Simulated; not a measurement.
# NaFeO2 (R-3m): notebook, part 2 of 2

Earlier steps stand in the parts before.

**4. Relaxation of cell and atoms, BLYP+D3(BJ), collinear spin, ferromagnetic start**

input.yaml

```yaml
crystal:
  lattice:
    - [1.5090029946, 0.8712232851, 5.337054717]
    - [-1.5090029946, 0.8712232851, 5.337054717]
    - [0.0, -1.7424465703, 5.337054717]
  atoms:
    - { symbol: Fe, position: [0.5, 0.5, 0.5], spin: 3.0 }
    - { symbol: Na, position: [0.0, 0.0, 0.0] }
    - { symbol: O, position: [0.23486116, 0.23486116, 0.23486116] }
    - { symbol: O, position: [0.76513884, 0.76513884, 0.76513884] }
hamiltonian:
  xc: blyp
  pseudopotentials: { kind: paw }
  dispersion: d3bj
magnetization:
  spin_polarized: true
kpoints:
  mp_grid: { grid: [10, 10, 10] }
scf:
  occupations: { method: fermi_dirac, width: 0.05 }
output:
  forces: true
  stress: true
relax:
  f_tol: 0.01
  max_steps: 40
  cell: { stress_tol: 0.05 }
```

Potentials or basis: built-in PAW.

The run is started by

```
> dft run input.yaml --threads 2 --pin off --max-ram 5632MiB --backend cpu --events-out ev --progress --plain --runs-dir out
```

Log:

```text
Warning: RAYON_NUM_THREADS=2 ignored (pool sized by the plan → 2); use --threads N
basis.fft_grid_basis auto: the FFT boxes are laid along the combinations [[1, 0, -1], [0, 1, -1], [0, 0, 1]] of the cell's own vectors, 3.018, 3.018 and 5.614 Å long. The dense box has 24×24×40 points. Along the cell's own vectors, as sized, it would have 40×40×40, 2.78 times as many. Of the 12 symmetry operations that the crystal satisfies within crystal.symmetry.tolerance (time reversal apart; of a slab, those that keep its plane) the dense box along the cell's own vectors carries 12, and the one as laid loses 8 of those. basis.fft_grid_basis: typed keeps the cell's own vectors: state it where this run's energies or levels are differenced outside the engine with another run's, or held beside a run that keeps those vectors.
Engine: dft, aarch64-unknown-linux-gnu
Pseudopotentials: kind: paw
Pseudopotential: Fe, paw, valence charge 16, recommended cutoff 420 eV (normal), Fe.paw
Pseudopotential: Na, paw, valence charge 9, recommended cutoff 420 eV (normal), Na.paw
Pseudopotential: O, paw, valence charge 6, recommended cutoff 420 eV (normal), O.paw
Functional definition: BLYP
  parameter beta = 0.0042
  parameter a = 0.04918
  parameter b = 0.132
  parameter c = 0.2533
  parameter d = 0.349
  exchange = b88_x(beta = beta)
  correlation = lyp_c(a = a, b = b, c = c, d = d)
Crystal: 4 atoms, lattice volume = 42.099 Å³
Basis set: ecut = 420 eV, 809 PW (Γ), FFT grids on a1−a3, a2−a3, a3, exchange–correlation on 48×48×80 points (8 copies of the dense FFT grid, shifted against one another)
Bands: 24, of which v1, the nominal top of the filled ones, is band 19 counted from 1 (18 counted from 0)
Symmetry: 12 space group operations
Space group: R-3m (ITA 166), of the structure as read, at distance tolerance 3.5e-5 Å
Magnetic group: BNS 166.97 (UNI 1327), of the structure as read, at distance tolerance 3.5e-5 Å
k-points: 116 of 1000
Non-local potential: Fe, projectors of the file, l = 0: 3, l = 1: 2, l = 2: 3, l = 3: 1
Non-local potential: Na, projectors of the file, l = 0: 3, l = 1: 2, l = 2: 1
Non-local potential: O, projectors of the file, l = 0: 2, l = 1: 2, l = 2: 1
PAW form: soft (Blöchl's): semilocal exchange-correlation on the pseudo side does not see the compensation charge
[... 124 lines left out ...]
  E_kinetic    = 809.220158
  E_local      = -4484.800235  (includes V_loc(G=0)·N_el)
  E_nonlocal   = 436.303428
  E_hartree    = 1760.332624
  E_xc         = -299.143350
  E_vxc        = -382.317702  (∫ρ·V_xc dr)
  E_paw        = -1965.252602  (= ΣΔE_a)
  E_vpaw       = -409.184923  (= ΣTr[D̂ρ^β])
  E_aug_tail   = 0.005633  (compensation charges beyond the density's cutoff)
  E_ewald      = -3373.807309
  E_disp       = -1.771464  (pairwise vdW)
  E_core_change = 0.017961  (= ΣΔE_core)
  E_smearing   = -0.017561  (= −TS)
  E_closure    = 0.000000  (closes the sum)
  Σ components = -7118.912716   (vs F -7118.912716, Δ=0.00e0)
--- Forces (eV/Å), atoms counted from 1 ---
  atom   1  Fe     0.00000000    -0.00000000     0.00000000
  atom   2  Na     0.00000000     0.00000000    -0.00000000
  atom   3  O      0.00000000     0.00000000    -0.00032410
  atom   4  O      0.00000000    -0.00000000     0.00032410
  max |Σ_I F_I| component: 7.23e-19 eV/Å
--- Stress (GPa, compression-positive) ---
        0.009224       0.000000      -0.000000
        0.000000       0.009224       0.000000
       -0.000000       0.000000       0.003601
  P = ⅓ Tr σ = 0.0073 GPa (0.073 kbar)
--- Relaxed structure (5 steps of the walk, 5 accepted, 2 SCFs on fresh bases) ---
  F+E_penalty+E_count = -7118.91271623 eV   max|allowed force component| = 3.241e-4 eV/Å   (the final SCF, on the basis selected at the relaxed cell)
  cell:  # Å, volume = 42.3975 Å³
    - [1.515529492243459, 0.8749913602949371, 5.328695943117416]
    - [-1.515529492243459, 0.8749913602949371, 5.328695943117416]
    - [-3.4775569481874826e-34, -1.749982720639796, 5.328695943109219]
  atoms:
    - { symbol: Fe, position: [0.49999999999999994, 0.49999999999999994, 0.49999999999999994] }
    - { symbol: Na, position: [-5.427811467643638e-20, -5.427811467643638e-20, -5.427811467487885e-20] }
    - { symbol: O, position: [0.2359614750093097, 0.2359614750093097, 0.2359614750093097] }
    - { symbol: O, position: [0.7640385249906902, 0.7640385249906902, 0.7640385249906902] }
```

Run time: 49 s. Hardware: 2 threads of Arm Neoverse V1, shared host; peak memory 0.49 GiB.

What came out:

- Free energy: -7118.9127 eV
- Relaxed volume: 10.60 Å³/atom
- Relaxed cell: a = 5.609 Å, b = 5.609 Å, c = 5.609 Å, α = 31.35°, β = 31.35°, γ = 31.35°
- Space group after relaxing (to 0.05 Å): R-3m (No. 166)
- Energy gained by relaxing: 1.8 meV/atom
- Ionic steps: 7
- Pressure after relaxing: 0.0 GPa
- Net moment: 4.81 μB per cell
- Absolute moment: 4.82 μB per cell
- Site moments: Fe +3.73; Na +0.01; O +0.37 μB

The path:
```tsv
step	energy change (eV)	largest force (eV/Å)	volume (Å³)
1	0.0000	0.3039	42.10
2	-0.0052	0.1273	42.22
3	-0.0060	0.0005	42.37
4	-0.0060	0.0007	42.38
5	-0.0073	0.0007	42.38
6	-0.0072	0.0003	42.40
7	-0.0073	0.0003	42.40
```

Final structure:
```
Fe Na O
1.0
     1.51553    0.87499    5.32870
    -1.51553    0.87499    5.32870
     0.00000   -1.74998    5.32870
Fe Na O
1 1 2
Cartesian
  0.0000 0.0000 7.9930
  0.0000 0.0000 0.0000
  0.0000 0.0000 3.7721
  0.0000 0.0000 12.2140
```

Caveat: the plane-wave basis is chosen anew once the cell has moved, so the energies of steps on either side of that aren't comparable; the pressure holds a Pulay correction of +0.7 GPa for the finite cutoff; a cell with one magnetic atom can't hold antiferromagnetic order, which such compounds often take; the PAW data sets come from PBE, with cores solved anew for the run's functional, which leaves a small shift of forces and pressure.

**5. Overview**

```csv
level,pressure (GPa),moment (μB),relaxed volume (Å³/atom)
revPBE+D3(BJ),0.0,4.94,10.73
revPBE+D4,0.0,4.95,10.91
BLYP+D3(BJ),0.0,4.81,10.60
```

Alike in all rows: task relaxation of cell and atoms; potentials or basis built-in PAW; spin collinear, ferromagnetic start; cell relaxed; k mesh 10 × 10 × 10; cutoff (eV) 420; smearing fermi-dirac 0.05 eV.

Caveats: the plane-wave basis is chosen anew once the cell has moved, so the energies of steps on either side of that aren't comparable; a cell with one magnetic atom can't hold antiferromagnetic order, which such compounds often take; the PAW data sets come from PBE, with cores solved anew for the run's functional, which leaves a small shift of forces and pressure; semilocal functionals often make such compounds metallic where correlation or magnetic order opens a gap, which also shifts bond lengths (some runs); pairwise dispersion overbinds metals, which lowers pressure and volume (some runs).

Total energies depend on the potentials used, so only differences within one code and one set of settings carry meaning.
